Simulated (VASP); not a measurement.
# SiO2 (Quartz) (P3_121) in VASP: notebook

One crystal, SiO2 (Quartz), is run at these levels: PBE, PBEsol; tasks: relaxation of shape and atoms at fixed volume, relaxation of cell and atoms.

All numbers are computed with VASP 6.6.1; they aren't measurements. Logs are shortened: lines on timing, memory, paths and dates and some standing lists are left out, and cuts for length are marked.

## 1. The structure

Symmetry: P3_121, No. 152, trigonal system. Conventional cell: a = 4.916 Å, b = 4.916 Å, c = 5.409 Å, α = 90.00°, β = 90.00°, γ = 120.00°. Around Si (site symmetry 2) lie 4 O at 1.61 Å. Around O (site symmetry 1) lie 2 Si at 1.61 Å.

## 2. Relaxation of shape and atoms at fixed volume, PBE (a relaxed cell with its volume scaled by 1.02)

The input, INCAR:

```
PREC     = Accurate       # precision mode
ENCUT    = 300            # plane-wave cutoff, eV
EDIFF    = 1E-7           # SCF threshold, eV
ISMEAR   = 0              # smearing method
SIGMA    = 0.03           # smearing width, eV
LREAL    = F              # projectors in reciprocal space
LASPH    = T              # aspherical terms in the spheres
NELM     = 80             # most SCF steps
ALGO     = Normal         # electronic algorithm
ISIF     = 4              # what is computed and relaxed
LWAVE    = F              # write WAVECAR
LCHARG   = F              # write CHGCAR
GGA      = PE             # functional
IBRION   = 2              # ionic algorithm
NSW      = 40             # ionic steps
EDIFFG   = -0.01          # ionic threshold
```

The input, KPOINTS:

```
regular mesh
0
Gamma
  3 3 3
```

The input, POSCAR:

```
SiO2                                    
1.0
    5.0029264041      0.0000000000     -0.0000000000
   -2.5014632021      4.3326613592     -0.0000000000
   -0.0000000000      0.0000000000      5.5134800958
  Si              O             
     3     6
Direct
     0.5294463342641106    0.0000000000000000    0.3333333332999970
     0.0000000000000000    0.5294463342641107    0.6666666667000030
     0.4705536657358893    0.4705536657358893    0.0000000000000000
     0.1473256390985345    0.4134048550789015    0.8797280972741534
     0.5865951449210984    0.7339207840196402    0.2130614305741504
     0.2660792159803598    0.8526743609014654    0.5463947639741563
     0.4134048550789014    0.1473256390985345    0.1202719027258466
     0.7339207840196402    0.5865951449210985    0.7869385694258496
     0.8526743609014654    0.2660792159803598    0.4536052360258437
```

Potentials or basis: VASP PAW PBE potentials, release 64 (Si, O_s).

On the command line:

```
> cat potpaw_PBE.64/Si/POTCAR potpaw_PBE.64/O_s/POTCAR > POTCAR
> mpirun -np 4 vasp_std > vasp.out
```

OUTCAR:

```text
PREC = Accurate
   ENCUT = 300
   EDIFF = 1E-7
   ISMEAR = 0
   LREAL = F
   LASPH = T
   NELM = 80
   ISIF = 4
   GGA = PE
   IBRION = 2
   NSW = 40
   EDIFFG = -0.01

 ion  position               nearest neighbor table
   1  0.529  0.000  0.333-   9 1.64   5 1.64   7 1.64   6 1.64   3 3.11   3 3.11   2 3.11   2 3.11

   2  0.000  0.529  0.667-   6 1.64   8 1.64   4 1.64   9 1.64   3 3.11   3 3.11   1 3.11   1 3.11

   3  0.471  0.471  0.000-   4 1.64   7 1.64   8 1.64   5 1.64   2 3.11   2 3.11   1 3.11   1 3.11

   4  0.147  0.413  0.880-   3 1.64   2 1.64
   5  0.587  0.734  0.213-   1 1.64   3 1.64
   6  0.266  0.853  0.546-   2 1.64   1 1.64
   7  0.413  0.147  0.120-   3 1.64   1 1.64
   8  0.734  0.587  0.787-   2 1.64   3 1.64
   9  0.853  0.266  0.454-   1 1.64   2 1.64

  LATTYP: Found a hexagonal cell.
 ALAT       =     5.0029264041
 C/A-ratio  =     1.1020510098

  Lattice vectors:

 A1 = (   5.0029264041,   0.0000000000,   0.0000000000)
 A2 = (  -2.5014632021,   4.3326613592,   0.0000000000)
 A3 = (   0.0000000000,   0.0000000000,   5.5134800958)

Analysis of symmetry for initial positions (statically):
=====================================================================
 Subroutine PRICEL returns:
 Original cell was already a primitive cell.

 Routine SETGRP: Setting up the symmetry group for a
 hexagonal supercell.

 Subroutine GETGRP returns: Found  6 space group operations
 (whereof  2 operations were pure point group operations)
 out of a pool of 24 trial point group operations.

The static configuration has the point symmetry C_2 .
 The point group associated with its full space group is D_3 .

Analysis of symmetry for dynamics (positions and initial velocities):
=====================================================================
 Subroutine PRICEL returns:
 Original cell was already a primitive cell.

 Routine SETGRP: Setting up the symmetry group for a
 hexagonal supercell.

 Subroutine GETGRP returns: Found  6 space group operations
 (whereof  2 operations were pure point group operations)
 out of a pool of 24 trial point group operations.

The dynamic configuration has the point symmetry C_2 .
 The point group associated with its full space group is D_3 .

 Subroutine INISYM returns: Found  6 space group operations
 (whereof  2 operations are pure point group operations),
 and found     1 'primitive' translations

----------------------------------------------------------------------------------------

                                     Primitive cell

  volume of cell :     119.5101

  direct lattice vectors                    reciprocal lattice vectors
     5.002926404  0.000000000  0.000000000     0.199883012  0.115402511  0.000000000
    -2.501463202  4.332661359  0.000000000     0.000000000  0.230805022  0.000000000
     0.000000000  0.000000000  5.513480096     0.000000000  0.000000000  0.181373648

  length of vectors
     5.002926404  5.002926404  5.513480096     0.230805022  0.230805022  0.181373648

  position of ions in fractional coordinates (direct lattice)
     0.529446334  0.000000000  0.333333333
     0.000000000  0.529446334  0.666666667
     0.470553666  0.470553666  0.000000000
     0.147325639  0.413404855  0.879728097
     0.586595145  0.733920784  0.213061431
     0.266079216  0.852674361  0.546394764
     0.413404855  0.147325639  0.120271903
     0.733920784  0.586595145  0.786938569
     0.852674361  0.266079216  0.453605236

  ion indices of the primitive-cell ions
   primitive index   ion index
                 1           1
                 2           2
                 3           3
                 4           4
                 5           5
                 6           6
                 7           7
                 8           8
                 9           9

----------------------------------------------------------------------------------------

 KPOINTS: regular mesh

Automatic generation of k-mesh.
 Grid dimensions read from file:
 generate k-points for:    3    3    3

 Generating k-lattice:

  Cartesian coordinates                     Fractional coordinates (reciprocal lattice)
     0.066627671  0.038467504  0.000000000     0.333333333  0.000000000  0.000000000
     0.000000000  0.076935007  0.000000000     0.000000000  0.333333333  0.000000000
     0.000000000  0.000000000  0.060457883     0.000000000  0.000000000  0.333333333

  Length of vectors
     0.076935007  0.076935007  0.060457883

  Shift w.r.t. Gamma in fractional coordinates (k-lattice)
     0.000000000  0.000000000  0.000000000

 Subroutine IBZKPT returns following result:
 ===========================================

 Found      7 irreducible k-points:

 Following reciprocal coordinates:
            Coordinates               Weight
  0.000000  0.000000  0.000000      1.000000
  0.333333  0.000000  0.000000      6.000000
  0.333333  0.333333  0.000000      2.000000
  0.000000  0.000000  0.333333      2.000000
  0.333333  0.000000  0.333333      6.000000
  0.000000  0.333333  0.333333      6.000000
  0.333333  0.333333  0.333333      4.000000
   k-points           NKPTS =      7   k-points in BZ     NKDIM =      7   number of bands    NBANDS=     32
   number of dos      NEDOS =    301   number of ions     NIONS =      9
   total plane-waves  NPLWV =  25088
   dimension x,y,z NGX =    28 NGY =   28 NGZ =   32
   dimension x,y,z NGXF=    56 NGYF=   56 NGZF=   64
   ions per type =               3   6
   NGX,Y,Z   is equivalent  to a cutoff of   9.30,  9.30,  9.65 a.u.
   NGXF,Y,Z  is equivalent  to a cutoff of  18.61, 18.61, 19.30 a.u.
 SYSTEM =  unknown system
   PREC   = accura    normal or accurate (medium, high low for compatibility)
   ISTART =      0    job   : 0-new  1-cont  2-samecut
   ICHARG =      2    charge: 1-file 2-atom 10-const
   ISPIN  =      1    spin polarized calculation?
   LNONCOLLINEAR =      F non collinear calculations
   LSORBIT =      F    spin-orbit coupling
   LASPH  =      T    aspherical Exc in radial PAW
   ENCUT  =  300.0 eV  22.05 Ry    4.70 a.u.   7.07  7.07  7.79*2*pi/ulx,y,z
   NELM   =     80;   NELMIN=  2; NELMDL= -5     # of ELM steps
   EDIFF  = 0.1E-06   stopping-criterion for ELM
   LREAL  =      F    real-space projection
   EDIFFG = -.1E-01   stopping-criterion for IOM
   NSW    =     40    number of steps for IOM
   IBRION =      2    ionic relax: 0-MD 1-quasi-New 2-CG
   NFREE  =      1    steps in history (QN), initial steepest desc. (CG)
   ISIF   =      4    stress and relaxation
   ISYM   =      2    0-nonsym 1-usesym 2-fastsym
   POTIM  = 0.5000    time-step for ionic-motion
   TEBEG  =    0.0;   TEEND  =   0.0 temperature during run
   PSTRESS=    0.0 pullay stress
   NELECT =      48.0000    total number of electrons
   NUPDOWN=      -1.0000    fix difference up-down
   EMIN   =  10.00;   EMAX   =-10.00  energy-range for DOS
   EFERMI =   0.00;   METHOD = LEGACY
   ISMEAR =     0;   SIGMA  =   0.03  broadening in eV -4-tet -1-fermi 0-gaus
   EFERMI_NEDOS =   21; number of points for ismear=-14 and -15
   IALGO  =     38    algorithm
   IMIX   =      4    mixing-type and parameters
     AMIX     =   0.40;   BMIX     =  1.00
     AMIX_MAG =   1.60;   BMIX_MAG =  1.00
  volume/ion in A,a.u.               =      13.28        89.61
  Fermi-wavevector in a.u.,A,eV,Ry     =   1.207870  2.282544 19.850233  1.458951
  Thomas-Fermi vector in A             =   2.343495
   LORBIT       =      0    0 simple, 1 ext, 2 COOP (PROOUT), +10 PAW based schemes
   GGA     = PE    functional components
   LHFCALC =     F    Hartree Fock is set to
   AEXX    =    0.0000 exact exchange contribution
   IVDW    =     0    specifies the selected vdW correction
   LEPSILON=     F    determine dielectric tensor
   LRPA    =     F    only Hartree local field effects (RPA)
 conjugate gradient relaxation of ions
 non-spin polarized calculation
 Gauss-broadening in eV      SIGMA  =   0.03
  energy-cutoff  :      300.00
  volume of cell :      119.51
 maximum number of plane-waves:      1419
   NGX = 15   NGY = 15   NGZ = 15

--------------------------------------- Ionic step        1  -------------------------------------------

 number of electron      48.0000050 magnetization

 Free energy of the ion-electron system (eV)
  ---------------------------------------------------
  ext. energy  EPLUGINS =         0.00000000
  ---------------------------------------------------
  free energy    TOTEN  =       -70.78615349 eV

  energy without entropy =      -70.78615349  energy(sigma->0) =      -70.78615349

------------------------ aborting loop because EDIFF is reached ----------------------------------------

  FORCE on cell =-STRESS in cart. coord.  units (eV):
  Direction    XX          YY          ZZ          XY          YZ          ZX
  --------------------------------------------------------------------------------------
  -------------------------------------------------------------------------------------
  Total       -2.4818870     -2.4818870     -2.5710117      0.0000000      0.0000000      0.0000000
  in kB      -33.2726903    -33.2726903    -34.4675142      0.0000000      0.0000000      0.0000000
  external PRESSURE =     -33.6709649 kB  Pullay stress =       0.0000000 kB
[... 110 lines left out ...]
  FREE ENERGIE OF THE ION-ELECTRON SYSTEM (eV)
  ---------------------------------------------------
  free  energy   TOTEN  =       -70.7992703935 eV

  energy  without entropy=      -70.7992703935  energy(sigma->0) =      -70.79927039

[... ionic steps 4 to 7 ...]

--------------------------------------- Ionic step        8  -------------------------------------------

 number of electron      47.9999954 magnetization

------------------------ aborting loop because EDIFF is reached ----------------------------------------

  FORCE on cell =-STRESS in cart. coord.  units (eV):
  Direction    XX          YY          ZZ          XY          YZ          ZX
  --------------------------------------------------------------------------------------
  -------------------------------------------------------------------------------------
  Total       -0.5095013     -0.5095013     -0.5408022      0.0000000      0.0000000      0.0000000
  in kB       -6.8304794     -6.8304794     -7.2501058      0.0000000      0.0000000      0.0000000
  external PRESSURE =      -6.9703549 kB  Pullay stress =       0.0000000 kB
[... 71 lines left out ...]
  energy  without entropy=      -70.8073768873  energy(sigma->0) =      -70.80737689

--------------------------------------- Ionic step       10  -------------------------------------------

 number of electron      47.9999960 magnetization

 Free energy of the ion-electron system (eV)
  ---------------------------------------------------
  ext. energy  EPLUGINS =         0.00000000
  ---------------------------------------------------
  free energy    TOTEN  =       -70.80740006 eV

  energy without entropy =      -70.80740006  energy(sigma->0) =      -70.80740006

 E-fermi :   1.1980     XC(G=0):  -8.9435

 val. band max:        0.9746132163   @ k =   0.3333   0.3333   0.0000
 cond. band min:       6.6535002682   @ k =   0.0000   0.0000   0.0000
 fundamental gap:      5.6788870518
 Fermi energy:         1.1980073714

 k-point     1 :       0.0000    0.0000    0.0000
  band No.  band energies     occupation
      1     -18.3028      2.00000
      2     -16.8568      2.00000
      3     -16.8568      2.00000
      4     -16.2570      2.00000
      5     -16.2098      2.00000
      6     -16.2098      2.00000
[... 270 lines left out ...]
  FREE ENERGIE OF THE ION-ELECTRON SYSTEM (eV)
  ---------------------------------------------------
  free  energy   TOTEN  =       -70.8074000576 eV

  energy  without entropy=      -70.8074000576  energy(sigma->0) =      -70.80740006

 reached required accuracy - stopping structural energy minimisation
```

It took 36 s on 4 MPI ranks of AMD EPYC 7R43 (Zen 3), shared host; peak memory 0.08 GiB.

These settings aren't checked as converged: the numbers below hold their error.

Results:

| Property | Result |
| --- | --- |
| Free energy | -70.8074 eV |
| Energy gained by relaxing | 2.4 meV/atom |
| Ionic steps | 10 |
| Largest force after relaxing | 0.009 eV/Å |
| Band gap on the k mesh | 5.68 eV, indirect (least direct gap 6.00 eV) |

Caveat: the k mesh is coarse (spacing up to 0.48 Å⁻¹), so the values aren't converged; the cutoff is under 1.25 times the usual one of these potentials, so pressure, stress and relaxed cells hold a basis-set (Pulay) error; an odd mesh through Γ misses points on the zone boundary, where band edges often lie.

(Continued in part 2 of 2.)
